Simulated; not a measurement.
# MoSe2: the cost of one run

Computed with an electronic-structure code (DFT PBE+D3(BJ), scalar-relativistic, plane waves, PAW, unless a step's input says otherwise).

1 further run of the same task is left out (set aside as unsound or not needed).

## 1. The starting structure

Symmetry: P6_3/mmc, No. 194, hexagonal system. Conventional cell: a = 3.277 Å, b = 3.277 Å, c = 12.734 Å, α = 90.00°, β = 90.00°, γ = 120.00°. Mo (site symmetry -6m2) has 6 Se at 2.53 Å as nearest neighbours. Se (site symmetry 3m) has 3 Mo at 2.53 Å as nearest neighbours.

As a file:

```
Mo Se
1.0
     3.27700    0.00000    0.00000
    -1.63850    2.83797    0.00000
     0.00000    0.00000   12.73390
Mo Se
2 4
Cartesian
  1.6385 0.9460 3.1839
  0.0000 1.8920 9.5500
  0.0000 1.8920 4.8580
  1.6385 0.9460 11.2240
  0.0000 1.8920 1.5099
  1.6385 0.9460 7.8759
```

It goes back to an entry of the Materials Project, which need not be the stable form.

It is the result of an earlier relaxation at this level (volume 19.74 Å³/atom; gap on the mesh: 0.77 eV).

## 2. The reference: the undisturbed cell on the scan's mesh

Input file input.yaml:

```yaml
crystal:
  lattice:
    - [3.2770014, 0.0, 0.0]
    - [-1.6385007, 2.8379664606, 0.0]
    - [0.0, 0.0, 12.733901963]
  atoms:
    - { symbol: Mo, position: [0.6666666667, 0.3333333333, 0.2500372131] }
    - { symbol: Mo, position: [0.3333333333, 0.6666666667, 0.7499627869] }
    - { symbol: Se, position: [0.3333333333, 0.6666666667, 0.3815038453] }
    - { symbol: Se, position: [0.6666666667, 0.3333333333, 0.8814286561] }
    - { symbol: Se, position: [0.3333333333, 0.6666666667, 0.1185713439] }
    - { symbol: Se, position: [0.6666666667, 0.3333333333, 0.6184961547] }
basis:
  ecutwfc: 420
kpoints:
  mp_grid: { grid: [12, 12, 2] }
hamiltonian:
  xc: pbe
  dispersion: d3bj
scf:
  occupations: { method: gaussian, width: 0.05 }
output:
  forces: true
  stress: true
  eigenvalues: true
```

Launch:

```
dft run input.yaml --threads 2 --pin off --max-ram 5120MiB --backend cpu --events-out ev --progress --plain --runs-dir out
```

**Question.** How long does this run take on 2 threads of Intel Xeon at 2.70GHz, shared host, and how much memory does it need?

About 8.2 s, with a peak of 0.54 GiB.
